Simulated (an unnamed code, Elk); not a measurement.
## Deep levels in LaAg

```xyz
2
Lattice="3.8080 0.0000 0.0000 0.0000 3.8080 0.0000 0.0000 0.0000 3.8183" Properties=species:S:1:pos:R:3 pbc="T T T"
La    1.9040    1.9040    1.9091
Ag    0.0000    0.0000    0.0000
```

Atom numbers follow the list: La1, Ag2.

The cell is the one relaxed in the Materials Project (mp-1948), not relaxed further here; entries there can be hypothetical.

Level of theory: Elk 11.2.3 with local patches, DFT, PBE, all-electron APW+lo, Dirac cores, scalar-relativistic bands.

Settings: a Γ-centred 8×8×8 k mesh, Fermi–Dirac smearing of 0.0544 eV, R·Kmax = 8 on the mean sphere radius, lmax = 10, no spin polarisation; local orbitals for empty d or f shells were added to the species files; the unnamed code's LAPW agrees with Elk's plain run of this crystal in finding no gap (where the two part, Elk's levels and gaps are left out).

Levels are Kohn–Sham eigenvalues in eV below the Fermi level. Cores are solved by the Dirac equation on point nuclei, without Breit or QED terms; the bands are scalar-relativistic. These are initial-state values: measured binding energies are usually larger (except deep s levels of the heaviest atoms), while splittings and shifts carry over better.

La1 (sphere radius 2.80 bohr, 54.54 e inside): 1s 38713.9, 2s 6155.2, 2p1/2 5804.3, 2p3/2 5391.2, 3s 1311.58, 3p1/2 1163.75, 3p3/2 1083.22, 3d3/2 824.41, 3d5/2 807.18, 4s 259.91, 4p1/2 205.53, 4p3/2 188.41, 4d3/2 99.30, 4d5/2 96.33
Ag2 (sphere radius 2.60 bohr, 45.98 e inside): 1s 25313.7, 2s 3724.3, 2p1/2 3460.7, 2p3/2 3285.4, 3s 680.83, 3p1/2 576.00, 3p3/2 545.05, 3d3/2 359.55, 3d5/2 353.31

Problem. What are the spin–orbit splittings of the core shells of Ag2?

Solution. 2p 175.3 eV, 3p 31.0 eV, 3d 6.2 eV.

Wall times with 2 atoms in the input: unnamed code, 39 s on one thread (processor not recorded). The times give a sense of scale. Some hosts were shared, so the times are rough. The unnamed code was a development build.
